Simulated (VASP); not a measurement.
# Ti6Al2C3 in VASP: single point with PBEsol

Aim: the single point of Ti6Al2C3 with PBEsol.

All numbers are computed with VASP 6.6.1; they aren't measurements. Logs are shortened: lines on timing, memory, paths and dates and some standing lists are left out, and cuts for length are marked.

## 1. The slab as given

The cell holds a slab with vacuum, 11 atoms: a = 4.141 Å, b = 4.141 Å, c = 25.211 Å, α = 90.00°, β = 90.00°, γ = 90.00°.

## 2. Single point, PBEsol

The input, INCAR:

```
PREC = Accurate
ENCUT = 520
EDIFF = 1E-6
ISMEAR = 0
SIGMA = 0.1
LREAL = F
LASPH = T
NELM = 100
ALGO = Normal
ISIF = 2
LWAVE = F
LCHARG = F
LDIPOL = T
IDIPOL = 3
DIPOL = 0.5 0.5 0.471
GGA = PS
NBANDS = 56
```

The input, KPOINTS:

```
Automatic mesh
0
Gamma
  7 7 1
```

The input, POSCAR:

```
Ti6Al2C3
1.0
    4.1408350507      0.0000000000      0.0000000000
    0.0000000000      4.1408350507      0.0000000000
    0.0000000000      0.0000000000     25.2112525761
Ti C Al
6 3 2
Direct
    0.5000000000      0.0000000000      0.3371510390
    0.0000000000      0.5000000000      0.3371510390
    0.5000000000      0.5000000000      0.4192737943
    0.5000000000      0.0000000000      0.5026032455
    0.0000000000      0.5000000000      0.5026032455
    0.5000000000      0.5000000000      0.5841540951
    0.5000000000      0.5000000000      0.3371510390
    0.5000000000      0.5000000000      0.5003044309
    0.5000000000      0.5000000000      0.6557168766
    0.0000000000      0.0000000000      0.4192737943
    0.0000000000      0.0000000000      0.5842760472
```

Potentials or basis: VASP PAW PBE potentials, release 64 (Ti_sv, C, Al).

The run is started by

```bash
$ cat potpaw_PBE.64/Ti_sv/POTCAR potpaw_PBE.64/C/POTCAR potpaw_PBE.64/Al/POTCAR > POTCAR
$ mpirun -np 1 vasp_std > vasp.out
```

OUTCAR:

```text
PREC = Accurate
   ENCUT = 520
   EDIFF = 1E-6
   ISMEAR = 0
   LREAL = F
   LASPH = T
   NELM = 100
   ISIF = 2
   GGA = PS

 ion  position               nearest neighbor table
   1  0.500  0.000  0.337-   7 2.07   7 2.07  10 2.93  10 2.93
   2  0.000  0.500  0.337-   7 2.07   7 2.07  10 2.93  10 2.93
   3  0.500  0.500  0.419-   8 2.04   7 2.07  10 2.93  10 2.93  10 2.93  10 2.93
   4  0.500  0.000  0.503-   8 2.07   8 2.07   6 2.92   6 2.92  11 2.92  11 2.92  10 2.95  10 2.95

   5  0.000  0.500  0.503-   8 2.07   8 2.07   6 2.92   6 2.92  11 2.92  11 2.92  10 2.95  10 2.95

   6  0.500  0.500  0.584-   9 1.80   8 2.11   4 2.92   5 2.92   4 2.92   5 2.92  11 2.93  11 2.93
                            11 2.93  11 2.93
   7  0.500  0.500  0.337-   1 2.07   2 2.07   1 2.07   2 2.07   3 2.07
   8  0.500  0.500  0.500-   3 2.04   4 2.07   5 2.07   4 2.07   5 2.07   6 2.11
   9  0.500  0.500  0.656-   6 1.80
  10  0.000  0.000  0.419-   3 2.93   3 2.93   3 2.93   3 2.93   2 2.93   1 2.93   1 2.93   2 2.93
                             4 2.95   5 2.95   4 2.95   5 2.95
  11  0.000  0.000  0.584-   4 2.92   5 2.92   5 2.92   4 2.92   6 2.93   6 2.93   6 2.93   6 2.93

  LATTYP: Found a simple tetragonal cell.
 ALAT       =     4.1408350507
 C/A-ratio  =     6.0884464770

  Lattice vectors:

 A1 = (   4.1408350507,   0.0000000000,   0.0000000000)
 A2 = (   0.0000000000,   4.1408350507,   0.0000000000)
 A3 = (   0.0000000000,   0.0000000000,  25.2112525761)

Analysis of symmetry for initial positions (statically):
=====================================================================
 Subroutine PRICEL returns:
 Original cell was already a primitive cell.

 Routine SETGRP: Setting up the symmetry group for a
 simple tetragonal supercell.

 Subroutine GETGRP returns: Found  8 space group operations
 (whereof  8 operations were pure point group operations)
 out of a pool of 16 trial point group operations.

The static configuration has the point symmetry C_4v.

Analysis of symmetry for dynamics (positions and initial velocities):
=====================================================================
 Subroutine PRICEL returns:
 Original cell was already a primitive cell.

 Routine SETGRP: Setting up the symmetry group for a
 simple tetragonal supercell.

 Subroutine GETGRP returns: Found  8 space group operations
 (whereof  8 operations were pure point group operations)
 out of a pool of 16 trial point group operations.

The dynamic configuration has the point symmetry C_4v.

 Subroutine INISYM returns: Found  8 space group operations
 (whereof  8 operations are pure point group operations),
 and found     1 'primitive' translations

----------------------------------------------------------------------------------------

                                     Primitive cell

  volume of cell :     432.2851

  direct lattice vectors                    reciprocal lattice vectors
     4.140835051  0.000000000  0.000000000     0.241497183  0.000000000  0.000000000
     0.000000000  4.140835051  0.000000000     0.000000000  0.241497183  0.000000000
     0.000000000  0.000000000 25.211252576     0.000000000  0.000000000  0.039664828

  length of vectors
     4.140835051  4.140835051 25.211252576     0.241497183  0.241497183  0.039664828

  position of ions in fractional coordinates (direct lattice)
     0.500000000  0.000000000  0.337151039
     0.000000000  0.500000000  0.337151039
     0.500000000  0.500000000  0.419273794
     0.500000000  0.000000000  0.502603245
     0.000000000  0.500000000  0.502603245
     0.500000000  0.500000000  0.584154095
     0.500000000  0.500000000  0.337151039
     0.500000000  0.500000000  0.500304431
     0.500000000  0.500000000  0.655716877
     0.000000000  0.000000000  0.419273794
     0.000000000  0.000000000  0.584276047

  ion indices of the primitive-cell ions
   primitive index   ion index
                 1           1
                 2           2
                 3           3
                 4           4
                 5           5
                 6           6
                 7           7
                 8           8
                 9           9
                10          10
                11          11

----------------------------------------------------------------------------------------

 KPOINTS: Automatic mesh

Automatic generation of k-mesh.
 Grid dimensions read from file:
 generate k-points for:    7    7    1

 Generating k-lattice:

  Cartesian coordinates                     Fractional coordinates (reciprocal lattice)
     0.034499598  0.000000000  0.000000000     0.142857143  0.000000000  0.000000000
     0.000000000  0.034499598  0.000000000     0.000000000  0.142857143  0.000000000
     0.000000000  0.000000000  0.039664828     0.000000000  0.000000000  1.000000000

  Length of vectors
     0.034499598  0.034499598  0.039664828

  Shift w.r.t. Gamma in fractional coordinates (k-lattice)
     0.000000000  0.000000000  0.000000000

 Subroutine IBZKPT returns following result:
 ===========================================

 Found     10 irreducible k-points:

 Following reciprocal coordinates:
            Coordinates               Weight
  0.000000  0.000000  0.000000      1.000000
  0.142857  0.000000  0.000000      4.000000
  0.285714  0.000000  0.000000      4.000000
  0.428571  0.000000  0.000000      4.000000
  0.142857  0.142857  0.000000      4.000000
  0.285714  0.142857  0.000000      8.000000
  0.428571  0.142857  0.000000      8.000000
  0.285714  0.285714  0.000000      4.000000
  0.428571  0.285714  0.000000      8.000000
  0.428571  0.428571  0.000000      4.000000
   k-points           NKPTS =     10   k-points in BZ     NKDIM =     10   number of bands    NBANDS=     56
   number of dos      NEDOS =    301   number of ions     NIONS =     11
   total plane-waves  NPLWV = 196608
   dimension x,y,z NGX =    32 NGY =   32 NGZ =  192
   dimension x,y,z NGXF=    64 NGYF=   64 NGZF=  384
   ions per type =               6   3   2
   NGX,Y,Z   is equivalent  to a cutoff of  12.85, 12.85, 12.66 a.u.
   NGXF,Y,Z  is equivalent  to a cutoff of  25.69, 25.69, 25.32 a.u.
 SYSTEM =  unknown system
   PREC   = accura    normal or accurate (medium, high low for compatibility)
   ISTART =      0    job   : 0-new  1-cont  2-samecut
   ICHARG =      2    charge: 1-file 2-atom 10-const
   ISPIN  =      1    spin polarized calculation?
   LNONCOLLINEAR =      F non collinear calculations
   LSORBIT =      F    spin-orbit coupling
   LASPH  =      T    aspherical Exc in radial PAW
   ENCUT  =  520.0 eV  38.22 Ry    6.18 a.u.   7.70  7.70 46.88*2*pi/ulx,y,z
   NELM   =    100;   NELMIN=  2; NELMDL= -5     # of ELM steps
   EDIFF  = 0.1E-05   stopping-criterion for ELM
   LREAL  =      F    real-space projection
   EDIFFG = 0.1E-04   stopping-criterion for IOM
   NSW    =      0    number of steps for IOM
   IBRION =     -1    ionic relax: 0-MD 1-quasi-New 2-CG
   NFREE  =      0    steps in history (QN), initial steepest desc. (CG)
   ISIF   =      2    stress and relaxation
   ISYM   =      2    0-nonsym 1-usesym 2-fastsym
   POTIM  = 0.5000    time-step for ionic-motion
   TEBEG  =    0.0;   TEEND  =   0.0 temperature during run
   PSTRESS=    0.0 pullay stress
   NELECT =      90.0000    total number of electrons
   NUPDOWN=      -1.0000    fix difference up-down
   EMIN   =  10.00;   EMAX   =-10.00  energy-range for DOS
   EFERMI =   0.00;   METHOD = LEGACY
   ISMEAR =     0;   SIGMA  =   0.10  broadening in eV -4-tet -1-fermi 0-gaus
   EFERMI_NEDOS =   21; number of points for ismear=-14 and -15
   IALGO  =     38    algorithm
   IMIX   =      4    mixing-type and parameters
     AMIX     =   0.40;   BMIX     =  1.00
     AMIX_MAG =   1.60;   BMIX_MAG =  1.00
  volume/ion in A,a.u.               =      39.30       265.20
  Fermi-wavevector in a.u.,A,eV,Ry     =   0.970284  1.833571 12.809221  0.941451
  Thomas-Fermi vector in A             =   2.100406
   LORBIT       =      0    0 simple, 1 ext, 2 COOP (PROOUT), +10 PAW based schemes
   GGA     = PS    functional components
   LHFCALC =     F    Hartree Fock is set to
   AEXX    =    0.0000 exact exchange contribution
   IVDW    =     0    specifies the selected vdW correction
   LEPSILON=     F    determine dielectric tensor
   LRPA    =     F    only Hartree local field effects (RPA)
 non-spin polarized calculation
 Gauss-broadening in eV      SIGMA  =   0.10
  energy-cutoff  :      520.00
  volume of cell :      432.29
 maximum number of plane-waves:     11675
 NGX is ok and might be reduce to    32
   NGX = 15   NGY = 15   NGZ = 93

 dipolmoment           0.000000      0.000000     -0.122251 electrons x Angstroem

 number of electron      90.0000004 magnetization

 dipolmoment           0.000000      0.000000      0.229961 electrons x Angstroem

 Free energy of the ion-electron system (eV)
  ---------------------------------------------------
  ext. energy  EPLUGINS =         0.00000000
  ---------------------------------------------------
  free energy    TOTEN  =       -83.47056969 eV

  energy without entropy =      -83.38093373  energy(sigma->0) =      -83.42575171

 E-fermi :  -0.3066     XC(G=0):  -4.8884

 val. band max:       -0.3087279852   @ k =   0.2857   0.2857   0.0000
 cond. band min:      -0.2979151971   @ k =   0.4286   0.1429   0.0000
 fundamental gap:      0.0108127881
 Fermi energy:        -0.3066106846

 k-point     1 :       0.0000    0.0000    0.0000
  band No.  band energies     occupation
      1     -57.2055      2.00000
      2     -57.1185      2.00000
      3     -57.0823      2.00000
      4     -56.7814      2.00000
      5     -56.7001      2.00000
      6     -56.0365      2.00000
[... 48 lines left out ...]
     55       1.3548      0.00000
     56       1.3685      0.00000

 k-point     2 :       0.1429    0.0000    0.0000
  band No.  band energies     occupation
      1     -57.2011      2.00000
      2     -57.1225      2.00000
      3     -57.0823      2.00000
      4     -56.7774      2.00000
      5     -56.7041      2.00000
      6     -56.0366      2.00000
[... 48 lines left out ...]
     55       1.4244      0.00000
     56       1.5272      0.00000

 k-point     3 :       0.2857    0.0000    0.0000
  band No.  band energies     occupation
      1     -57.1888      2.00000
      2     -57.1340      2.00000
      3     -57.0824      2.00000
      4     -56.7663      2.00000
      5     -56.7155      2.00000
      6     -56.0367      2.00000
[... 346 lines left out ...]
 k-point     9 :       0.4286    0.2857    0.0000
  band No.  band energies     occupation
      1     -57.1657      2.00000
      2     -57.1531      2.00000
      3     -57.0846      2.00000
      4     -56.7466      2.00000
      5     -56.7353      2.00000
      6     -56.0369      2.00000
[... 48 lines left out ...]
     55       1.1507      0.00000
     56       1.5207      0.00000

 k-point    10 :       0.4286    0.4286    0.0000
  band No.  band energies     occupation
      1     -57.1606      2.00000
      2     -57.1561      2.00000
      3     -57.0860      2.00000
      4     -56.7429      2.00000
      5     -56.7389      2.00000
      6     -56.0370      2.00000
[... 48 lines left out ...]
     55       1.4569      0.00000
     56       1.4776      0.00000

------------------------ aborting loop because EDIFF is reached ----------------------------------------

 vacuum level on the upper side and lower side of the slab       (xc-potential included)         0.991        -1.371

  FORCE on cell =-STRESS in cart. coord.  units (eV):
  Direction    XX          YY          ZZ          XY          YZ          ZX
  --------------------------------------------------------------------------------------
  -------------------------------------------------------------------------------------
  Total       -4.2018952     -4.2018952     -0.0309124      0.0000000     -0.0000000      0.0000000
  in kB      -15.5734744    -15.5734744     -0.1145704      0.0000000     -0.0000000      0.0000000
  external PRESSURE =     -10.4205064 kB  Pullay stress =       0.0000000 kB

 VOLUME and BASIS-vectors are now :
 -----------------------------------------------------------------------------
  energy-cutoff  :      520.00
  volume of cell :      432.29
      direct lattice vectors                 reciprocal lattice vectors
     4.140835051  0.000000000  0.000000000     0.241497183  0.000000000  0.000000000
     0.000000000  4.140835051  0.000000000     0.000000000  0.241497183  0.000000000
     0.000000000  0.000000000 25.211252576     0.000000000  0.000000000  0.039664828

 POSITION                                       TOTAL-FORCE (eV/Angst)
 -----------------------------------------------------------------------------------
      2.07042      0.00000      8.50000        -0.000000     -0.000000      0.872263
      0.00000      2.07042      8.50000        -0.000000      0.000000      0.872263
      2.07042      2.07042     10.57042         0.000000      0.000000      0.122041
      2.07042      0.00000     12.67126        -0.000000     -0.000000      0.006191
      0.00000      2.07042     12.67126        -0.000000     -0.000000      0.006191
      2.07042      2.07042     14.72726        -0.000000     -0.000000     -0.070493
      2.07042      2.07042      8.50000        -0.000000     -0.000000     -1.642712
      2.07042      2.07042     12.61330        -0.000000     -0.000000      0.026495
      2.07042      2.07042     16.53144        -0.000000     -0.000000      0.066384
      0.00000      0.00000     10.57042        -0.000000     -0.000000     -0.266515
      0.00000      0.00000     14.73033        -0.000000     -0.000000      0.007890
 -----------------------------------------------------------------------------------
    total drift:                                0.000000      0.000000      0.000943

  FREE ENERGIE OF THE ION-ELECTRON SYSTEM (eV)
  ---------------------------------------------------
  free  energy   TOTEN  =       -83.4705696902 eV

  energy  without entropy=      -83.3809337267  energy(sigma->0) =      -83.42575171

 vacuum level on the upper side and lower side of the slab         5.741         3.325
```

It took 16 min on 1 thread of AMD EPYC 7R13 (Zen 3), shared host; peak memory 0.52 GiB.

Results:

- Free energy: -83.4706 eV
- Largest force: 1.643 eV/Å
- Band gap on the k mesh: none (metal or under the smearing width)

Forces in eV/Å, atoms in the order of the input:
```
Ti   0.000  0.000  0.872
Ti   0.000  0.000  0.872
Ti   0.000  0.000  0.122
Ti   0.000  0.000  0.006
Ti   0.000  0.000  0.006
Ti   0.000  0.000 -0.070
C    0.000  0.000 -1.643
C    0.000  0.000  0.026
C    0.000  0.000  0.066
Al   0.000  0.000 -0.267
Al   0.000  0.000  0.008
```

Caveat: the PAW data sets were made with another functional, which shifts forces and pressure a little.
